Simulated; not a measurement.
Here is a calculation.

The input input.yaml:

```yaml
crystal:
  lattice:
    - [1.3535998424, 0.7815012334, 4.2296453483]
    - [-1.3535998424, 0.7815012334, 4.2296453483]
    - [0.0, -1.5630024668, 4.2296453483]
  atoms:
    - { symbol: Pt, position: [0.5, 0.5, 0.5] }
    - { symbol: Ni, position: [0.0, 0.0, 0.0], spin: 1.0 }
kpoints:
  mp_grid: { grid: [11, 11, 11] }
scf:
  occupations: { method: fermi_dirac, width: 0.05 }
hamiltonian:
  xc: pbesol
  pseudopotentials: { kind: all_electron, lapw: { basis_error: 0.001 } }
  hubbard:
    sites: [{ species: Ni, l: d, u_eff: 2 }, { species: Pt, l: d, u_eff: 2 }]
    double_counting: fll
    projectors: ortho-atomic
magnetization:
  spin_polarized: true
output:
  forces: true
  stress: true
  eigenvalues: true
  dos: { projected: false, de: 0.1, e_range: [-20, 6] }
  hubbard: {}
```

Potentials or basis: all-electron LAPW, scalar-relativistic.

Run with:

```console
$ dft run input.yaml --threads 2 --pin off --max-ram 6144MiB --backend cpu --events-out ev --progress --plain --runs-dir out
```

Question: Estimate the pressure.

Answer: -4.2 GPa.

Question: What does it give for the band gap on the k mesh?

Answer: None (metal or under the smearing width).

Question: Estimate the net moment.

Answer: 1.08 μB per cell.

States per cell in windows of 1 eV (zero at the Fermi level; states under -8 eV left out):
| from (eV) | up | down |
| --- | --- | --- |
| -8.0 | 0.19 | 0.15 |
| -7.0 | 0.87 | 0.70 |
| -6.0 | 1.26 | 1.06 |
| -5.0 | 1.30 | 1.09 |
| -4.0 | 1.87 | 1.22 |
| -3.0 | 2.08 | 1.55 |
| -2.0 | 2.19 | 2.11 |
| -1.0 | 0.70 | 1.54 |
| 0.0 | 0.28 | 1.16 |
| 1.0 | 0.28 | 0.34 |
| 2.0 | 0.26 | 0.28 |
| 3.0 | 0.23 | 0.25 |
| 4.0 | 0.22 | 0.22 |

Caveat: the magnetic state may not be the lowest; the U is typed as a test and isn't derived for this compound. Spin-orbit coupling is left out, which matters for the levels of Pt.

Time and hardware: the run behind this (2 atoms in its input) took 2.6 min of wall time on 2 threads of Arm Neoverse V1, with a peak memory of 1.1 GiB. The host was shared with other jobs. The program was a development build.
